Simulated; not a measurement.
Ti2Sn:

```xyz
6
Lattice="4.6530 0.0000 0.0000 -2.3265 4.0296 0.0000 0.0000 0.0000 5.7000" Properties=species:S:1:pos:R:3 pbc="T T T"
Sn    2.3265    1.3432    4.2750
Sn    0.0000    2.6864    1.4250
Ti    0.0000    0.0000    2.8500
Ti    0.0000    0.0000    0.0000
Ti    2.3265    1.3432    1.4250
Ti    0.0000    2.6864    4.2750
```

* Program: an electronic-structure code
* Task: relaxation of cell and atoms
* Functional: r2SCAN
* Potentials or basis: built-in PAW
* Cutoff: 500 eV (not typed: the program's choice for these potentials)
* k mesh: 7 × 7 × 5
* Occupations: fermi-dirac, width 0.05 eV
* Spin: no spin polarisation

At the start: volume 17.81 Å³/atom.

**Question.** How do energy, volume and symmetry change on relaxing?

**Answer.** It ends after 4 steps and the volume is 18.14 Å³/atom (+1.9 %); space group P6_3/mmc (No. 194, to 0.05 Å).

The path:
```csv
step,energy change (eV),largest force (eV/Å),volume (Å³)
1,0.0000,0.0000,106.87
2,-0.0657,0.0000,109.04
3,-0.0660,0.0000,108.86
4,-0.0669,0.0000,108.86
```

Final structure:
```xyz
6
Lattice="4.7307 0.0000 0.0000 -2.3653 4.0969 0.0000 0.0000 0.0000 5.6168" Properties=species:S:1:pos:R:3 pbc="T T T"
Sn    2.3653    1.3656    4.2126
Sn    0.0000    2.7313    1.4042
Ti    0.0000    0.0000    2.8084
Ti    0.0000    0.0000    0.0000
Ti    2.3653    1.3656    1.4042
Ti    0.0000    2.7313    4.2126
```

Caveat: the plane-wave basis is chosen anew once the cell has moved, so the energies of steps on either side of that aren't comparable; the PAW data sets come from PBE, with cores solved anew for the run's functional, which leaves a small shift of forces and pressure.

Timing: a run of the r2SCAN cell relaxation behind this (6 atoms in its input) took 61 s (wall time) on one thread of Intel Xeon at 2.3 GHz, with a peak memory of 0.73 GiB. Command: `dft run input.yaml --threads 1 --pin off --max-ram 3584MiB --backend cpu --events-out ev --progress --plain --runs-dir out`. The host was shared with other jobs. The program was a development build.
